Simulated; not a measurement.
A first try at a band structure of GaAs, space group Imm2, using the program, Python API.

The script reads `gaas.vasp`:
```text
GaAs
1.0
  -2.47805000    2.63170400    1.48483300
   2.47805000   -2.63170400    1.48483300
   2.47805000    2.63170400   -1.48483300
Ga As
1 1
Direct
   0.60206300    0.10206300    0.50000000
   0.95241600    0.95241600    0.00000000
```

The script, `bands.py`:
```python
import logging
import sys

import dft as az
from ase.io import read
import matplotlib.pyplot as plt
import numpy as np
import pandas as pd
from pymatgen.core import Structure
from scipy.ndimage import map_coordinates

logging.basicConfig(stream=sys.stdout, format='%(levelname)s %(message)s')
logger = logging.getLogger('run')
logger.setLevel(logging.INFO)


def main() -> None:
    atoms = read('gaas.vasp', format='vasp')
    xtal = az.Crystal.from_ase(atoms)

    path = [
        ('G', (0.0, 0.0, 0.0)),
        ('R', (0.0, 0.5, 0.0)),
        ('W', (0.25, 0.25, 0.25)),
        ('S', (0.5, 0.0, 0.0)),
        ('G', (0.0, 0.0, 0.0)),
    ]
    job = (
        xtal.calculation()
        .functional('pbe')
        .kpoints(8, center='gamma')
        .occupations('fixed')
        .band_structure([point for _, point in path], intervals=4)
        .scf(extra_bands=8)
        .bader_charges()
        .density()
    )
    planned = job.session().plan(threads=1)
    facts = planned.describe()
    print('plan:', facts['n_bands'], 'bands,', len(facts['kpoints_frac']), 'k-points, plane waves', facts['n_pw_range'], 'grid', facts['fft_dense'])
    outcome = planned.execute()
    report = outcome.report

    for key in ('converged', 'n_iterations', 'n_electrons', 'n_kpoints', 'n_pw', 'n_symmetry_ops', 'free_energy_ev', 'fermi_energy_ev'):
        logger.info(f'{key:18s} {report[key]}')

    basins = outcome.bader_charges()
    frame = pd.DataFrame([(a.symbol, a.partial_charge_e, a.basin.volume_ang3) for a in basins.atoms], columns=['atom', 'charge (e)', 'volume (A^3)'])
    print(frame.round(3).to_string())
    print('sum of charges', round(frame['charge (e)'].sum(), 4), ' sum of volumes', round(frame['volume (A^3)'].sum(), 3))

    final = Structure(outcome.lattice.cell_ang, [s.symbol for s in outcome.lattice.sites], [s.position_frac for s in outcome.lattice.sites])
    rho = outcome.density()
    total = sum(channel.density_e_per_ang3 for channel in rho.channels[:2])
    grid_cell = np.asarray(rho.fft_grid_basis) @ outcome.lattice.cell_ang
    partner = min(final.get_neighbors(final[0], 5.0), key=lambda n: n.nn_distance)
    line = np.linspace(final[0].coords, partner.coords, 9)
    points = (line @ np.linalg.inv(grid_cell)) * rho.dims
    values = map_coordinates(total, points.T, order=3, mode='grid-wrap')
    logger.info(f'from {final[0].specie} to {partner.specie}, {partner.nn_distance:.3f} A')
    for t, value in zip(np.linspace(0, partner.nn_distance, 9), values):
        logger.info(f'{t:7.3f} A  {value:9.4f} e/A^3')

    bands = outcome.band_structure()
    fermi = bands.fermi_energy_ev
    logger.info(f'zero of the bands: {fermi:.3f} eV, the Fermi level found on the SCF mesh')
    reciprocal = 2 * np.pi * np.linalg.inv(outcome.lattice.cell_ang).T
    steps = np.linalg.norm(np.diff(bands.kpoints_frac @ reciprocal, axis=0), axis=1)
    distance = np.concatenate([[0], np.cumsum(steps)])
    fig, ax = plt.subplots(figsize=(5, 4))
    for channel, colour in zip(bands.channels, ('C0', 'C3')):
        ax.plot(distance, channel.eigenvalues_ev - fermi, colour, lw=1)
    ax.set_xticks(distance[::4], [label for label, _ in path])
    ax.set(ylim=(-4, 4), ylabel='E - E_F (eV)', xlim=(0, distance[-1]))
    ax.grid(axis='x')
    fig.savefig('bands.png', dpi=100)
    first = bands.channels[0].eigenvalues_ev - fermi
    near = np.argsort(np.abs(first.mean(axis=0)))[:4]
    for band in sorted(near):
        logger.info(f'band {band + 1}: {first[:, band].min():.3f} to {first[:, band].max():.3f} eV')


if __name__ == '__main__':
    main()
```

```console
$ python bands.py
DeckWarning: basis.ecutwfc = 420 eV, auto-derived from the records' recommended cutoffs: set by Ga (normal level)
plan: 22 bands, 95 k-points, plane waves [732, 777] grid [27, 27, 27]
RunWarning: iter 1: σ=0 fill of 14 bands saw a band overlap (occupied 12.6153 eV > unoccupied 8.2406 eV) — on an unconverged iterate often a transient of an unconverged empty band; one that stands at [...]
RunWarning: the bands overlap at the fill by count (14 filled at each k-point of a channel): the highest filled level, 12.641800 eV at k-index 70, stands 4.4196 eV over the lowest empty one, 8.222197 [...]
INFO converged          True
INFO n_iterations       6
INFO n_electrons        28.0
INFO n_kpoints          95
INFO n_pw               777
INFO n_symmetry_ops     4
INFO free_energy_ev     -8638.412495423097
INFO fermi_energy_ev    12.641800474638403
  atom  charge (e)  volume (A^3)
0   Ga       0.461        16.321
1   As      -0.461        22.412
sum of charges 0.0  sum of volumes 38.733
INFO from Ga to As, 2.669 A
INFO   0.000 A    52.0381 e/A^3
INFO   0.334 A    15.6688 e/A^3
INFO   0.667 A     1.2940 e/A^3
INFO   1.001 A     0.3962 e/A^3
INFO   1.334 A     0.3350 e/A^3
INFO   1.668 A     0.5421 e/A^3
INFO   2.002 A     2.0642 e/A^3
INFO   2.335 A    15.3503 e/A^3
INFO   2.669 A    33.7862 e/A^3
INFO zero of the bands: 12.642 eV, the Fermi level found on the SCF mesh
INFO band 14: -5.722 to -2.408 eV
INFO band 15: -3.968 to 1.964 eV
INFO band 16: 0.110 to 2.575 eV
INFO band 17: 1.247 to 5.597 eV
```
(Warnings from the package without file and line, shortened.)

The script ran to its end, but the result can't be trusted. Why?

The fault: fixed occupations, though the bands overlap at this level of theory. The correction:

```diff
--- before
+++ after
@@ -31,3 +31,3 @@
         .kpoints(8, center='gamma')
-        .occupations('fixed')
+        .occupations('fermi_dirac', width=0.1)
         .band_structure([point for _, point in path], intervals=4)
```

With that change:

```console
$ python bands.py
DeckWarning: basis.ecutwfc = 420 eV, auto-derived from the records' recommended cutoffs: set by Ga (normal level)
plan: 22 bands, 95 k-points, plane waves [732, 777] grid [27, 27, 27]
INFO converged          True
INFO n_iterations       7
INFO n_electrons        28.0
INFO n_kpoints          95
INFO n_pw               777
INFO n_symmetry_ops     4
INFO free_energy_ev     -8639.190883306726
INFO fermi_energy_ev    10.602339964380919
  atom  charge (e)  volume (A^3)
0   Ga       0.447        16.319
1   As      -0.447        22.415
sum of charges 0.0  sum of volumes 38.733
INFO from Ga to As, 2.669 A
INFO   0.000 A    52.0356 e/A^3
INFO   0.334 A    15.6650 e/A^3
INFO   0.667 A     1.2928 e/A^3
INFO   1.001 A     0.3967 e/A^3
INFO   1.334 A     0.3338 e/A^3
INFO   1.668 A     0.5353 e/A^3
INFO   2.002 A     2.0542 e/A^3
INFO   2.335 A    15.3548 e/A^3
INFO   2.669 A    33.8035 e/A^3
INFO zero of the bands: 10.602 eV, the Fermi level found on the SCF mesh
INFO band 13: -4.749 to -1.959 eV
INFO band 14: -3.658 to -0.438 eV
INFO band 15: -1.898 to 3.987 eV
INFO band 16: 2.143 to 4.594 eV
```
(Warnings from the package without file and line.)

Notes:
- Absolute energies stand on the zero of these potentials, so only differences at equal settings mean something. A total without «per atom» is that of the whole cell that was run.
- For a metal this k-point mesh is coarse: on a finer one energies can move by several to tens of meV an atom and pressures by half a GPa or more, differences at one mesh by less.
- Only differences from the Fermi energy are physical; the zero of the scale is a convention.
- Bader volumes count only the part of each basin above a small density, so their sum can fall short of the cell.
- Grid values close to the nuclei reflect the PAW or pseudopotential construction, not the all-electron fields.
- This cell is a computed structure, which may not be the phase found in nature.
- Levels are Kohn-Sham eigenvalues on this mesh, without spin-orbit coupling.
- Timing: 24 s on 1 thread of Arm Neoverse V2, on a shared host, peak memory 0.55 GiB.
